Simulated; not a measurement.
Crystal: NiS (Millerite).

```xyz
6
Lattice="4.8095 2.7768 1.0500 -4.8095 2.7768 1.0500 0.0000 -5.5535 1.0500" Properties=species:S:1:pos:R:3 pbc="T T T"
Ni    1.2670    0.7315    0.2772
Ni    0.0000   -1.4630    0.2772
Ni   -1.2670    0.7315    0.2772
S    -1.6218   -0.9363    1.9416
S     0.0000    1.8727    1.9416
S     1.6218   -0.9363    1.9416
```

Base run:

```yaml
Program: an electronic-structure code
Functional: PBE
Potentials_or_basis: built-in PAW
Cutoff: "420 eV (not typed: the program's choice for these potentials)"
k_mesh: 8 × 8 × 8
Occupations: fermi-dirac, width 0.05 eV
Spin: collinear spin, ferromagnetic start
Starting_moments: "[0.5, 0.5, 0.5, 0.0, 0.0, 0.0] μB"
Fixed_moment: 1.5 μB
```

Its results: pressure -0.1 GPa; site moments Ni +0.37; S +0.09 μB; largest force 0.066 eV/Å.

Task: After a change of settings the same cell gave: pressure 12.0 GPa; site moments Ni +1.30; S +0.46 μB; largest force 0.533 eV/Å. Which change was it?
A. fixed moment from 1.5 μB to 6 μB; moments at the start from [0.5, 0.5, 0.5, 0.0, 0.0, 0.0] to [2.0, 2.0, 2.0, 0.0, 0.0, 0.0]
B. fixed moment from 1.5 μB to 4.5 μB; moments at the start from [0.5, 0.5, 0.5, 0.0, 0.0, 0.0] to [1.5, 1.5, 1.5, 0.0, 0.0, 0.0]
C. fixed moment from 1.5 μB to 3 μB; moments at the start from [0.5, 0.5, 0.5, 0.0, 0.0, 0.0] to [1.0, 1.0, 1.0, 0.0, 0.0, 0.0]
D. fixed moment from 1.5 μB to 3.8 μB; moments at the start from [0.5, 0.5, 0.5, 0.0, 0.0, 0.0] to [1.27, 1.27, 1.27, 0.0, 0.0, 0.0]

Result: A.

Caveats: the total moment is fixed, so each spin has its own Fermi level; the thresholds are loose for stress.

Run times: 7 timed runs behind this (PBE single point; inputs of 6 atoms) took 36 to 50 s of wall time each (median 37 s), on 2 threads of Arm Neoverse V1. Launch command: `dft run input.yaml --threads 2 --pin off --max-ram 5632MiB --backend cpu --events-out ev --progress --plain --runs-dir out`. The hosts were shared, so the times are rough. The program was a development build.
